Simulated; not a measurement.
Runs of the program on MnRh. Symmetry: P4/mmm, No. 123, tetragonal system. The conventional cell has a = 2.779 Å, b = 2.779 Å, c = 3.560 Å, α = 90.00°, β = 90.00°, γ = 90.00°. Around Rh (site symmetry 4/mmm) lie 8 Mn at 2.65 Å and 4 Rh at 2.78 Å. Mn (site symmetry 4/mmm) is surrounded by 8 Rh at 2.65 Å and 4 Mn at 2.78 Å.

| task | level | cell | k mesh | cutoff (eV) | smearing | points for each segment of the path | gap on the mesh (eV) | pressure (GPa) | moment (μB) | relaxed volume (Å³/atom) |
| --- | --- | --- | --- | --- | --- | --- | --- | --- | --- | --- |
| relaxation of cell and atoms | BLYP | relaxed | 10 × 10 × 8 | 420 | fermi-dirac 0.05 eV | - | none | 0.0 | 4.16 | 14.64 |
| phonons | PBE | as given | 7 × 7 × 6 | 420 | fermi-dirac 0.05 eV | - | none | - | 3.29 | - |
| single point | PBE | as given | 10 × 10 × 8 | 420 | gaussian 0.012 eV | - | none | 0.1 | (b) | - |
| relaxation of cell and atoms | PBEsol+D3(BJ) | relaxed | 10 × 10 × 8 | 420 | fermi-dirac 0.05 eV | - | none | 0.0 | (a) | 13.00 |
| band structure | r2SCAN | as given | 10 × 10 × 8 | 500 | fermi-dirac 0.05 eV | 14 | none | 4.0 | 3.99 | - |

Alike in all rows: potentials or basis built-in PAW; spin collinear, ferromagnetic start.

Problem. Estimate the missing entries.

Solution. (a) 4.03; (b) 3.34.

Caveats: the PAW data sets come from PBE, with cores solved anew for the run's functional, which leaves a small shift of forces and pressure (some runs); the plane-wave basis is chosen anew once the cell has moved, so the energies of steps on either side of that aren't comparable (some runs); pairwise dispersion overbinds metals, which lowers pressure and volume (some runs); the magnetic or orbital state may not be the lowest (some runs).

A k mesh can miss the band edges, and the runs leave out spin-orbit coupling on Rh.

A gap of «none» marks a metal or a gap under the smearing width.

Wall-clock times: PBE single point (2 atoms), 15 s; r2SCAN band structure (2 atoms), 39 s; PBE phonon run, 41 s; BLYP cell relaxation (2 atoms), 2.4 min; PBEsol+D3(BJ) cell relaxation (2 atoms), 2.9 min. They ran on 2 threads of Intel Xeon at 2.5 GHz (Skylake/Cascade Lake). Launch command: `dft run input.yaml --threads 2 --pin off --max-ram 5632MiB --backend cpu --events-out ev --progress --plain --runs-dir out`. This isn't a like-for-like benchmark. The hosts were shared, and the program was a development build.
